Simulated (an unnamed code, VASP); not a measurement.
**BaTiO3: VASP beside the unnamed code**

Contents of INCAR:

```
SYSTEM = BaTiO3
  PREC = Accurate
  ENCUT = 600
  EDIFF = 1E-6
  ISMEAR = 0
  SIGMA = 0.02
  LREAL = .False.
  LASPH = .True.
  NELM = 100
  ALGO = Normal
  ISIF = 3
  LWAVE = .False.
  LCHARG = .False.
  GGA = PS
  IBRION = 2
  NSW = 100
  EDIFFG = -0.005
```

File KPOINTS:

```
regular mesh
0
Gamma
  8 8 8
  0 0 0
```

Contents of POSCAR:

```
BaTiO3
1.0
    4.0076816357      0.0000000000      0.0000000000
    0.0000000000      4.0076816357      0.0000000000
    0.0000000000      0.0000000000      4.0076816357
Ba Ti O
1 1 3
Direct
    0.5000000000      0.5000000000      0.5000000000
    0.0000000000      0.0000000000      0.0000000000
    0.5000000000      0.0000000000      0.0000000000
    0.0000000000      0.5000000000      0.0000000000
    0.0000000000      0.0000000000      0.5000000000
```

Input for the unnamed code:

```yaml
crystal:
  lattice:
    - [4.0076816357, 0.0, 0.0]
    - [0.0, 4.0076816357, 0.0]
    - [0.0, 0.0, 4.0076816357]
  atoms:
    - { symbol: Ba, position: [0.5, 0.5, 0.5] }
    - { symbol: Ti, position: [0.0, 0.0, 0.0] }
    - { symbol: O, position: [0.5, 0.0, 0.0] }
    - { symbol: O, position: [0.0, 0.5, 0.0] }
    - { symbol: O, position: [0.0, 0.0, 0.5] }
basis:
  ecutwfc: 420
kpoints:
  mp_grid: { grid: [8, 8, 8] }
hamiltonian:
  xc: pbesol
scf:
  occupations: { method: gaussian, width: 0.02 }
output:
  forces: true
  stress: true
  eigenvalues: true
  write_density: true
  write_potential: true
  elf: true
  volumetric_format: npy
relax:
  adjacent_minimum: "off"
  f_tol: 0.005
  max_steps: 80
  cell: { stress_tol: 0.05 }
```

The cell is a database's computed one.

Alike in both runs: task relaxation of cell and atoms; functional PBEsol; k mesh 8 × 8 × 8; occupations gaussian, width 0.02 eV; no spin polarisation.

```csv
,VASP,unnamed code
version,VASP 6.6.1,unnamed code
potentials or method,"VASP PAW PBE potentials, release 64 (Ba_sv, Ti_sv, O)","scalar-relativistic, plane waves, PAW"
plane-wave cutoff (eV),600,420
valence electrons in the cell,40,40
```

```csv
,VASP,unnamed code,unnamed code less VASP
"gap on the k mesh at the Fermi level, each at its own relaxed structure (eV)",1.73,1.82,+0.088
relaxed volume (Å³/atom),12.64,12.51,-0.126
relaxed cell length with the largest relative difference (Å),3.983,3.970,-0.0132
energy change over the relaxation (meV/atom),-2,-5,-3.1
```

Caveats: the PAW data sets were made with another functional, which shifts forces and pressure a little (VASP); spin-orbit coupling is left out, which moves the levels of the heavy elements. A hybrid or GW would open this gap; PBEsol tends to underestimate it. A k mesh can miss the band edges.

Run times:

- unnamed code: 11 s of wall time on 2 threads of an Arm Neoverse V2, started by `dft run input.yaml --threads 2 --pin off --max-ram 5120MiB --backend cpu --events-out ev --progress --plain --runs-dir out`.

Each time is that of a single run on a shared host, so it is rough. The unnamed code's time covers its whole relaxation, of 6 steps. The unnamed code was a development build. These times show the scale of the cost.
